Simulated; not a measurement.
**AlP: core levels**

Aim: core-level binding energies of AlP from total-energy differences with a core hole, after relaxing the positions. The cell is a COD entry. Planned: a relaxation, then the dielectric response, then core holes.

The COD entry's cell or inner coordinates are ideal or old and differ from later refinements, so a difference from it is no clean test against experiment.

Computed with an electronic-structure code (DFT, PBE, plane-wave PAW, default files, scalar-relativistic, unless a step's input says otherwise).

**What was measured.**

From a printed reference work, data compilation, for a bulk crystal of AlP at 4.2 K: band gap 2.505 eV (indirect).

From a printed reference work, textbook, for a bulk crystal of AlP: high-frequency dielectric constant 7.56.

The runs below are set against these values where they give the same quantity.

**1. The structure to begin with**

It takes space group F-43m (No. 216, cubic). The conventional cell has a = 5.451 Å, b = 5.451 Å, c = 5.451 Å, α = 90.00°, β = 90.00°, γ = 90.00°. Around Al (site symmetry -43m) lie 4 P at 2.36 Å. Around P (site symmetry -43m) lie 4 Al at 2.36 Å.

As a file:

```cif
data_structure
_symmetry_space_group_name_H-M 'P 1'
_symmetry_Int_Tables_number 1
_cell_length_a 3.8544
_cell_length_b 3.8544
_cell_length_c 3.8544
_cell_angle_alpha 60.000
_cell_angle_beta 60.000
_cell_angle_gamma 60.000
_cell_volume 40.49
loop_
_atom_site_label
_atom_site_type_symbol
_atom_site_fract_x
_atom_site_fract_y
_atom_site_fract_z
_atom_site_occupancy
Al1 Al 0.00000 0.00000 0.00000 1
P1 P 0.25000 0.25000 0.25000 1
```

**2. Relaxing the atoms in the given cell**

input.yaml

```yaml
crystal:
  lattice:
    - [0.0, 2.7255, 2.7255]
    - [2.7255, 0.0, 2.7255]
    - [2.7255, 2.7255, 0.0]
  atoms:
    - { symbol: Al, position: [0.0, 0.0, 0.0] }
    - { symbol: P, position: [0.25, 0.25, 0.25] }
kpoints:
  mp_grid: { grid: [9, 9, 9] }
scf:
  occupations: { method: fermi_dirac, width: 0.02 }
hamiltonian:
  xc: pbe
  pseudopotentials: { kind: paw }
output:
  forces: true
  stress: true
  populations: true
  efg: { quadrupole_moments_barn: { Al: 0.1466 }, contact_densities: true }
  write_density: true
  write_potential: true
  elf: true
  volumetric_format: npy
relax:
  f_tol: 0.02
  max_steps: 60
```

Command:

```sh
$ dft run input.yaml --threads 1 --pin off --max-ram 2560MiB --backend cpu --events-out ev --progress --plain --runs-dir out
```

Standard output (excerpt; [...] marks lines left out):

```text
Warning: output.stress: scf.convergence.dr2_threshold = 1e-7 eV (the SCF's general default) is looser than the 2e-10 eV advised for a printed stress (1e-10 eV for each atom of the cell: 2). What an SCF threshold leaves in a stress goes as its square root, and in the free energy as the [...]
Warning: RAYON_NUM_THREADS=1 ignored (pool sized by the plan → 1); use --threads N
[...]
Pseudopotentials: kind: paw
Pseudopotential: Al, paw, valence charge 3, recommended cutoff 420 eV (normal), Al.paw
Pseudopotential: P, paw, valence charge 5, recommended cutoff 420 eV (normal), P.paw
Functional definition: PBE
[...]
Crystal: 2 atoms, lattice volume = 40.492 Å³
Basis set: ecut = 420 eV, 749 PW (Γ), exchange–correlation on 54×54×54 points (8 copies of the dense FFT grid, shifted against one another)
Bands: 8, of which v1, the nominal top of the filled ones, is band 4 counted from 1 (3 counted from 0)
Symmetry: 24 space group operations
Space group: F-43m (ITA 216), of the structure as read, at distance tolerance 3.4e-5 Å
k-points: 35 of 729 (time reversal used)
[...]
SCF iter   1: F=—  HF=-1294.433379 eV  |F-HF|=—  |Δ(HF+E_count)|=         —  Δρ=1.24e-3  dr2=1.01e-3  ethr=1.77e-3  ⟨swp⟩=6.4  Hψ=2702  notcnv=0
[...]
SCF iter   6: F=-1294.433265 eV  HF=-1294.433265 eV  |F-HF|=8.78e-10  |Δ(HF+E_count)|=   2.15e-9  Δρ=1.55e-6  dr2=1.43e-9  ethr=1.51e-10  ⟨swp⟩=5.8  Hψ=1437  notcnv=0
[...]
relax step   1: F+E_penalty+E_count = -1294.43326532 eV  Δ(F+E_penalty+E_count) = +0.000e0 eV  max|allowed force component| = 1.850e-16 eV/Å  Δτ_max = 0.0000 Å  (6 SCF iters, accepted)
NSCF: frozen V_eff on 35 k-points
[...]
SCF converged after 6 iterations
Free energy (F): -1294.433265 eV
[...]
E sigma→0 (E₀):  -1294.433265 eV
Fermi energy:    5.910990 eV
[...]
--- Forces (eV/Å), atoms counted from 1 ---
  atom   1  Al     0.00000000    -0.00000000     0.00000000
  atom   2  P     -0.00000000    -0.00000000    -0.00000000
[...]
--- Stress (GPa, compression-positive) ---
        2.739087       0.000000      -0.000000
        0.000000       2.739087       0.000000
       -0.000000       0.000000       2.739087
  P = ⅓ Tr σ = 2.7391 GPa (27.391 kbar)
--- PAW observables at the nuclei: V_zz in 10²¹ V/m², potentials from the cell's mean, atoms counted from 1 ---
  atom   1  Al V_zz =    +0.000000   η = 0.0000   by run symmetry: forbidden   C_q = +0.0000 MHz
            electrostatic potential = -1227.061647 V   contact ρ = 10084.159192 e/Å³
  atom   2  P  V_zz =    +0.000000   η = 0.0000   by run symmetry: forbidden
            electrostatic potential = -1493.481706 V   contact ρ = 16017.185465 e/Å³
--- Band table (eV; the first three rows and the last of 35) ---
  k-point 0: bands = ["-6.4360", "5.0921", "5.0921", "5.0921", "8.4422", "9.6629", "9.6629", "9.6629"]
[...]
--- Relaxed structure (1 steps of the walk, 1 accepted, 0 SCFs on fresh bases) ---
  F+E_penalty+E_count = -1294.43326532 eV   max|allowed force component| = 1.850e-16 eV/Å
  atoms:
    - { symbol: Al, position: [0.0, 0.0, 0.0] }
    - { symbol: P, position: [0.24999999999999997, 0.24999999999999997, 0.24999999999999997] }
--- Löwdin populations: 2 sites ---
  site symbol       q [e]
     0     Al      2.6001
     1      P      5.3400
  spilling = 0.007491 (of n_electrons = 8.000000)
```

Run time: 3 s. Hardware: 1 thread of Arm Neoverse V2, shared host; peak memory 0.31 GiB.

No atom moved: the forces were under the tolerance from the start.

The run ends with gap on the mesh 1.65 eV, largest force 0.000 eV/Å, pressure 2.7 GPa.

Like atoms gathered into sites:

```tsv
site	atoms	first shell	V_zz (10²¹ V/m²)	η	C_Q (MHz)
Al	1	4 P at 2.36 Å	0.00	–	0 (²⁷Al)
P	2	4 Al at 2.36 Å	0.00	–	–
```

Conventions: |V_zz| ≥ |V_yy| ≥ |V_xx|, η = (V_xx − V_yy)/V_zz, C_Q = eQV_zz/h. Quadrupole moments are those of Pyykkö's year-2017 table. A dash under C_Q marks elements without a common quadrupolar isotope.

The maps below are laid out on this run's own conventional cell (a, b, c = 5.451, 5.451, 5.451 Å).

Density in a lattice plane of the grid's cell (edges 5.45 and 5.45 Å, at 0.000 of the third edge), which holds Al.

Ten even steps from '0' (0.02 e/Å³) to '9' (0.22 e/Å³):
```
224787532100000123578742
457998642110001124689975
789998754321112345789998
778888875433233457888887
455678887655455678887655
233457888887778888875433
112345789998789998754321
001124689975457998642110
000123578742224787532100
000013467532123576431000
000123578742224787532100
001124689975457998642110
112345789998789998754321
233457888887778888875433
455678887655455678887655
778888875433233457888887
789998754321112345789998
457998642110001124689975
224787532100000123578742
123576431000000013467532
```
Columns run along the first of these edges and rows up along the second, over one cell in 24 and 20 even steps from the bottom left corner. Atoms in the plane (fractional): Al at (0.00, 0.00), Al at (0.50, 0.50).

ELF in the same plane.

Values, 12 rows by 12 columns:
```
0.04 0.22 0.58 0.43 0.19 0.06 0.03 0.06 0.19 0.42 0.58 0.22
0.31 0.58 0.72 0.61 0.40 0.19 0.09 0.19 0.40 0.61 0.72 0.58
0.26 0.42 0.61 0.64 0.61 0.43 0.26 0.43 0.61 0.64 0.61 0.42
0.09 0.19 0.40 0.61 0.72 0.58 0.30 0.58 0.72 0.61 0.40 0.19
0.03 0.06 0.19 0.42 0.58 0.22 0.03 0.22 0.58 0.43 0.19 0.06
0.01 0.03 0.09 0.26 0.31 0.04 0.16 0.03 0.30 0.26 0.09 0.03
0.03 0.06 0.19 0.42 0.58 0.22 0.04 0.22 0.58 0.43 0.19 0.06
0.09 0.19 0.40 0.61 0.72 0.58 0.31 0.58 0.72 0.61 0.40 0.19
0.26 0.43 0.61 0.64 0.61 0.42 0.26 0.42 0.61 0.64 0.61 0.43
0.30 0.58 0.72 0.61 0.40 0.19 0.09 0.19 0.40 0.61 0.72 0.58
0.03 0.22 0.58 0.43 0.19 0.06 0.03 0.06 0.19 0.42 0.58 0.22
0.16 0.03 0.30 0.26 0.09 0.03 0.01 0.03 0.09 0.26 0.31 0.04
```
Columns run along the first of these edges and rows up along the second, over one cell in 12 and 12 even steps from the bottom left corner. Atoms in the plane (fractional): Al at (0.00, 0.00), Al at (0.50, 0.50).

Both are smooth fields of the valence electrons: close to the nuclei they are not physical.

Outside the cores ELF peaks at 0.94 on the P–Al line, 1.1 Å from P.

**3. Response to an electric field**

input.yaml

```yaml
crystal:
  lattice:
    - [0.0, 2.7255, 2.7255]
    - [2.7255, 0.0, 2.7255]
    - [2.7255, 2.7255, 0.0]
  atoms:
    - { symbol: Al, position: [0.0, 0.0, 0.0] }
    - { symbol: P, position: [0.25, 0.25, 0.25] }
kpoints:
  mp_grid: { grid: [9, 9, 9] }
scf:
  occupations: { method: fixed }
hamiltonian:
  xc: pbe
  pseudopotentials: { kind: paw }
output:
  forces: true
dielectric:
  field_mesh: kpoints
```

Command:

```sh
$ dft run input.yaml --threads 1 --pin off --max-ram 2560MiB --backend cpu --events-out ev --progress --plain --runs-dir out
```

Standard output (excerpt; [...] marks lines left out):

```text
Warning: RAYON_NUM_THREADS=1 ignored (pool sized by the plan → 1); use --threads N
[...]
Pseudopotentials: kind: paw
Pseudopotential: Al, paw, valence charge 3, recommended cutoff 420 eV (normal), Al.paw
Pseudopotential: P, paw, valence charge 5, recommended cutoff 420 eV (normal), P.paw
Functional definition: PBE
[...]
Crystal: 2 atoms, lattice volume = 40.492 Å³
Basis set: ecut = 420 eV, 749 PW (Γ), exchange–correlation on 54×54×54 points (8 copies of the dense FFT grid, shifted against one another)
Bands: 8, of which v1, the nominal top of the filled ones, is band 4 counted from 1 (3 counted from 0)
Symmetry: 24 space group operations
k-points: 125 of 729 (irreducible under 4 space group operations, time reversal used)
[...]
SCF iter   1: F=—  HF=-1294.433461 eV  |F-HF|=—  |Δ(HF+E_count)|=         —  Δρ=1.23e-3  dr2=1.01e-3  ethr=1.77e-3  ⟨swp⟩=5.4  Hψ=7340  notcnv=0  defer=234
[...]
--- Dielectric response (ions clamped): 1 representative field direction + reference, on 125 of 729 k-points (Σ response iterations 7) ---
  k mesh reduced under 4 symmetry operations, with k and −k counted as one. Each operation leaves every solved perturbation unchanged. A smaller set is not considered because the run solves the response to a homogeneous field
  ε∞ (high-frequency dielectric tensor):
        8.021983     0.000000     0.000000
       -0.000000     8.021983     0.000000
        0.000000     0.000000     8.021983
  Born effective charges Z* (e; rows j = field, columns β = displacement):
    site 0:
         2.22700   -0.00000    0.00000
         0.00000    2.22700    0.00000
         0.00000    0.00000    2.22700
    site 1:
        -2.22700    0.00000   -0.00000
        -0.00000   -2.22700   -0.00000
        -0.00000   -0.00000   -2.22700
  Z* charge neutrality: 2.422e-6 e pre-enforcement
  k-mesh period / interband length: 34.7 Å / 2.37 Å = 14.61 at k = (0.0000, 0.0000, 0.0000), direct gap 3.350 eV — 14 or more, which is no proof of convergence
```

It took 14 s on 1 thread of Arm Neoverse V2, shared host; peak memory 0.37 GiB.

Principal values of ε∞: 8.02, 8.02, 8.02; mean 8.02.

```csv
element,atoms,principal values of Z* (e),mean
Al,1,"+2.23, +2.23, +2.23",+2.23
P,2,"-2.23, -2.23, -2.23",-2.23
```

**4. Core levels**

input.yaml

```yaml
crystal:
  lattice:
    - [0.0, 5.451, 5.451]
    - [5.451, 0.0, 5.451]
    - [5.451, 5.451, 0.0]
  atoms:
    - { symbol: Al, position: [0.0, 0.0, 0.0] }
    - { symbol: Al, position: [0.0, 0.0, 0.5] }
    - { symbol: Al, position: [0.0, 0.5, 0.0] }
    - { symbol: Al, position: [0.0, 0.5, 0.5] }
    - { symbol: Al, position: [0.5, 0.0, 0.0] }
    - { symbol: Al, position: [0.5, 0.0, 0.5] }
    - { symbol: Al, position: [0.5, 0.5, 0.0] }
    - { symbol: Al, position: [0.5, 0.5, 0.5] }
    - { symbol: P, position: [0.125, 0.125, 0.125] }
    - { symbol: P, position: [0.125, 0.125, 0.625] }
    - { symbol: P, position: [0.125, 0.625, 0.125] }
    - { symbol: P, position: [0.125, 0.625, 0.625] }
    - { symbol: P, position: [0.625, 0.125, 0.125] }
    - { symbol: P, position: [0.625, 0.125, 0.625] }
    - { symbol: P, position: [0.625, 0.625, 0.125] }
    - { symbol: P, position: [0.625, 0.625, 0.625] }
kpoints:
  mp_grid: { grid: [3, 3, 3] }
scf:
  occupations: { method: fixed }
hamiltonian:
  xc: pbe
  pseudopotentials: { kind: paw }
output:
  forces: true
  efg: { quadrupole_moments_barn: { Al: 0.1466 }, contact_densities: true }
  core_levels:
    shells: { Al: "2p", P: "2p" }
    counted_from: valence_top
    eps_inf: [8.022, 8.022, 8.022]
```

Command:

```sh
$ dft run input.yaml --threads 1 --pin off --max-ram 2560MiB --backend cpu --events-out ev --progress --plain --runs-dir out
```

Standard output (excerpt; [...] marks lines left out):

```text
Warning: RAYON_NUM_THREADS=1 ignored (pool sized by the plan → 1); use --threads N
[...]
Pseudopotentials: kind: paw
Pseudopotential: Al, paw, valence charge 3, recommended cutoff 420 eV (normal), Al.paw
Pseudopotential: P, paw, valence charge 5, recommended cutoff 420 eV (normal), P.paw
Functional definition: PBE
[...]
Crystal: 16 atoms, lattice volume = 323.935 Å³
Basis set: ecut = 420 eV, 6303 PW (Γ), exchange–correlation on 108×108×108 points (8 copies of the dense FFT grid, shifted against one another)
Bands: 48, of which v1, the nominal top of the filled ones, is band 32 counted from 1 (31 counted from 0)
Symmetry: 192 space group operations
Space group: F-43m (ITA 216), of the structure as read, at distance tolerance 6.9e-5 Å
k-points: 4 of 27 (time reversal used)
[...]
  Al 0             8     2p          72.913     +0.000        67.292    +0.377    10
  P 8              8     2p         128.034     +0.000       122.444    +0.377    10
  the dataset of Al with a 2p hole: scattering error 0.001 eV (0.004 eV in the local channel); free atom: scalar-relativistic, large and small components
  the two lines of Al's 2p: 2p1/2 +0.276 eV and 2p3/2 -0.138 eV off its levels, 1 : 2 in strength
  the dataset of P with a 2p hole: scattering error 0.002 eV (0.000 eV in the local channel); free atom: scalar-relativistic, large and small components
  the two lines of P's 2p: 2p1/2 +0.581 eV and 2p3/2 -0.291 eV off its levels, 1 : 2 in strength
  Al 0 2p: small_cell
  P 8 2p: small_cell
  the highest filled level without a hole stands at 5.0972 eV, at the point (0.0000, 0.0000, 0.0000)
  Al 0 2p: the alignment adds +0.1457 eV (standard deviation 0.0916 over 11 far atoms)
  P 8 2p: the alignment adds +0.1155 eV (standard deviation 0.1170 over 11 far atoms)
  a level is its difference with the images' term at an eps_inf of 8.022, the alignment and the highest filled level
```

Wall time 43 s (1 thread of Arm Neoverse V2, shared host); peak memory 0.58 GiB.

The levels, counted from the valence-band top:

```csv
atom,shell,alike,"binding, weighted centre (eV)",shift (eV),image term (eV),lines (eV)
Al 1,2p,8,72.91,+0.00,0.38,"2p1/2 73.19, 2p3/2 72.77"
P 9,2p,8,128.03,+0.00,0.38,"2p1/2 128.62, 2p3/2 127.74"
```

Atoms are counted from 1 here and from 0 in the log's table.

Simulated Al 2p line (Gaussians 0.9 eV wide):

binding energy (eV), intensity and a bar:
```
    70.27          0 
    70.56          0 
    70.84          0 
    71.13          0 
    71.42          0 
    71.71          2 
    71.98          9 ###
    72.27         33 ##########
    72.56         74 ######################
    72.85        100 ##############################
    73.12         88 ##########################
    73.41         51 ###############
    73.70         20 ######
    73.99          5 #
    74.26          1 
    74.55          0 
    74.84          0 
    75.13          0 
    75.40          0 
    75.69          0
```

**5. Results**

```
                                               quantity                                                                value
                                   ε∞, principal values                                                     8.02, 8.02, 8.02
Al 2p binding energy (weighted centre of the two lines)                     72.91 eV; offsets 2p1/2 +0.28 eV, 2p3/2 -0.14 eV
 P 2p binding energy (weighted centre of the two lines)                    128.03 eV; offsets 2p1/2 +0.58 eV, 2p3/2 -0.29 eV
                                         state (step 2)  gap on the mesh 1.65 eV, largest force 0.000 eV/Å, pressure 2.7 GPa
                       V_zz by site, step 2 (10²¹ V/m²)                                                 all zero by symmetry
                         contact density, step 2 (a₀⁻³)                                                  Al 1494.3, P 2373.5
```

**Reading.** The electronic dielectric constant averages 8.0. The levels are counted from the valence top. Absolute values at this level can be off by an eV or more. Multiplets and satellites aren't calculated. A hole's nearest image is 7.7 Å away in this 16-atom cell. The program doubts some values: the cell is too small to check the potential alignment (Al, P). All gradients vanish by symmetry in step 2. Against the measured gap of AlP, 2.505 eV (indirect; 4.2 K; a printed reference work, data compilation), the calculated 1.65 eV is off by -34.1 %. 3 values of this kind are on record (2.45 to 3.62 eV); this one was drawn at random among those near their median. The value is read on the mesh alone. It is a Kohn-Sham gap, which semilocal functionals mostly give too small. Against the measured ε∞ of AlP, 7.56 (a printed reference work, textbook), the calculated 8.02 is off by +6.1 %.
